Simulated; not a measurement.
# LiMnO2: magnetic states

One table from this session's results is given with a row withheld; the runs are named, their logs left out.

Computed with an electronic-structure code (DFT PBE, scalar-relativistic, plane waves, PAW, unless a step's input says otherwise).

## Starting point

Symmetry: R-3m, No. 166, trigonal system. The conventional cell has a = 3.022 Å, b = 3.022 Å, c = 14.650 Å, α = 90.00°, β = 90.00°, γ = 120.00°. Li (site symmetry -3m) has 6 O at 2.20 Å as nearest neighbours. Around Mn (site symmetry -3m) lie 6 O at 2.07 Å. O (site symmetry 3m) has 3 Mn at 2.07 Å and 3 Li at 2.20 Å as nearest neighbours.

Coordinates:

```cif
data_structure
_symmetry_space_group_name_H-M 'R-3m:H'
_symmetry_Int_Tables_number 166
_cell_length_a 3.0222
_cell_length_b 3.0222
_cell_length_c 14.6502
_cell_angle_alpha 90.000
_cell_angle_beta 90.000
_cell_angle_gamma 120.000
_cell_volume 115.89
loop_
_atom_site_label
_atom_site_type_symbol
_atom_site_symmetry_multiplicity
_atom_site_Wyckoff_symbol
_atom_site_fract_x
_atom_site_fract_y
_atom_site_fract_z
_atom_site_occupancy
Li1 Li 3 b 0.33333 0.66667 0.16667 1
Mn1 Mn 3 a 0.00000 0.00000 0.00000 1
O1 O 6 c 0.00000 0.00000 0.25758 1
```

The structure comes from the Materials Project (structure only); it is used as listed.

The first run:

Input file input.yaml:

```yaml
crystal:
  lattice:
    - [1.5111172702, 0.8724439627, 4.8833847127]
    - [-1.5111172702, 0.8724439627, 4.8833847127]
    - [0.0, -1.7448879254, 4.8833847127]
  atoms:
    - { symbol: Li, position: [0.5, 0.5, 0.5] }
    - { symbol: Mn, position: [0.0, 0.0, 0.0], spin: 4.0 }
    - { symbol: O, position: [0.25758, 0.25758, 0.25758] }
    - { symbol: O, position: [0.74242, 0.74242, 0.74242] }
basis:
  ecutwfc: 420
kpoints:
  mp_grid: { grid: [6, 6, 6] }
hamiltonian:
  xc: pbe
scf:
  occupations: { method: gaussian, width: 0.1 }
output:
  forces: true
  stress: true
  eigenvalues: true
  populations: true
magnetization:
  spin_polarized: true
```

The run is started by

```bash
$ dft run input.yaml --threads 1 --pin off --max-ram 2560MiB --backend cpu --events-out ev --progress --plain --runs-dir out
```

Steps of the session up to this table: Quick check of gap, pressure and forces; The base run; Magnetic start: no spin polarisation; Start: ferromagnetic; Magnetic start: large parallel starting moments; Start: antiferromagnetic, doubled cell, propagation vector (0, 0, 1/2); Magnetic start: antiferromagnetic, doubled cell, propagation vector (0, 1/2, 1/2); Start: antiferromagnetic, doubled cell, propagation vector (1/2, 1/2, 1/2); Start: small parallel starting moments.

One table of the session follows, with a row left open; its other results are not shown here.

It belongs to the step «Which state is lowest». 

| start | energy above the lowest (meV/atom) | pressure (GPa) |
| --- | --- | --- |
| antiferromagnetic, doubled cell, propagation vector (0, 1/2, 1/2) | 0.00 | -7.9 |
| antiferromagnetic, doubled cell, propagation vector (0, 0, 1/2) | ? | ? |
| ferromagnetic | 14.9 | -5.7 |
| large parallel starting moments | 14.9 | -5.7 |
| small parallel starting moments | 14.9 | -5.7 |
| antiferromagnetic, doubled cell, propagation vector (1/2, 1/2, 1/2) | 20.4 | -5.7 |
| no spin | 280 | -22.9 |

Estimate the missing values for antiferromagnetic, doubled cell, propagation vector (0, 0, 1/2).

The run gave: energy above the lowest (meV/atom): 1.19; pressure (GPa): -8.0. In the column «energy above the lowest (meV/atom)» it lies between antiferromagnetic, doubled cell, propagation vector (0, 1/2, 1/2) (0.00) and ferromagnetic (14.9).

Limits of these values: Only these starts were tried, so a lower state is not ruled out. Without a U such compounds often come out metallic though many are antiferromagnetic insulators. Warnings in the runs' records: minimisation memory short.

Cost: 9 of the runs behind this (PBE single point; inputs of 4 to 8 atoms) took 2.7 s to 3.1 min of wall time each (median 40 s), on one thread of Intel Xeon 6975P-C (Granite Rapids). The hosts were shared, so the times are rough. The program was a development build.
